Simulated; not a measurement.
LuNiC2:

```
Lu Ni C
1.0
     3.44770    0.00000    0.00000
     0.00000    2.22836    2.95700
     0.00000   -2.22836    2.95700
Lu Ni C
1 1 2
Direct
  0.00000 0.99823 0.99823
  0.50000 0.38891 0.38891
  0.50000 0.54479 0.85307
  0.50000 0.85307 0.54479
```

The cell is a database's computed one.

Base run:

- Program: an electronic-structure code
- Functional: r2SCAN
- Potentials or basis: built-in PAW
- Cutoff: 500 eV
- Density cutoff: 2000 eV
- k mesh: 8 × 8 × 8
- Occupations: fermi-dirac, width 0.05 eV
- Spin: collinear spin, ferromagnetic start
- Starting moments: [0.0, 1.0, 0.0, 0.0] μB
- Hubbard terms: Ni d U = 1 eV

Its results: band gap on the k mesh none (metal or under the smearing width); pressure 0.9 GPa; net moment 0.00 μB per cell; largest force 0.162 eV/Å.

After a change of settings the same cell gave: band gap on the k mesh none (metal or under the smearing width); pressure 2.1 GPa; net moment 0.00 μB per cell; largest force 0.410 eV/Å. Which change was it?
A. hubbard terms from Ni d U = 1 eV to Ni d U = 5 eV
B. hubbard terms from Ni d U = 1 eV to Ni d U = 2 eV
C. functional from r2SCAN to BLYP; cutoff from 500 eV to 420 eV; density cutoff from 2000 eV to 1680 eV; hubbard terms from Ni d U = 1 eV to none; hubbard projectors from ortho-atomic (the default) to none
D. functional from r2SCAN to PBEsol; cutoff from 500 eV to 420 eV; density cutoff from 2000 eV to 1680 eV; hubbard terms from Ni d U = 1 eV to none; hubbard projectors from ortho-atomic (the default) to none

A.

Caveats: the magnetic or orbital state may not be the lowest; spin-orbit coupling is left out, which moves the levels of the heavy elements; the PAW data sets come from PBE, with cores solved anew for the run's functional, which leaves a small shift of forces and pressure; the U is typed as a test and isn't derived for this compound; the density of states is complete only up to the lowest level of the last band computed.

Not every run made on this cell is shown here.

Timing: 8 timed runs behind this (inputs of 4 atoms) needed 25 s to 4.2 min of wall time each (median 3.8 min), on 2 threads of various AMD EPYC, Arm Neoverse and Intel Xeon processors. Of these: BLYP band structure, 25 s; PBEsol band structure, 43 s; r2SCAN band structure, 85 s. Launch command: `dft run input.yaml --threads 2 --pin off --max-ram 5632MiB --backend cpu --events-out ev --progress --plain --runs-dir out`. This isn't a like-for-like benchmark. The hosts were shared, and the program was a development build.
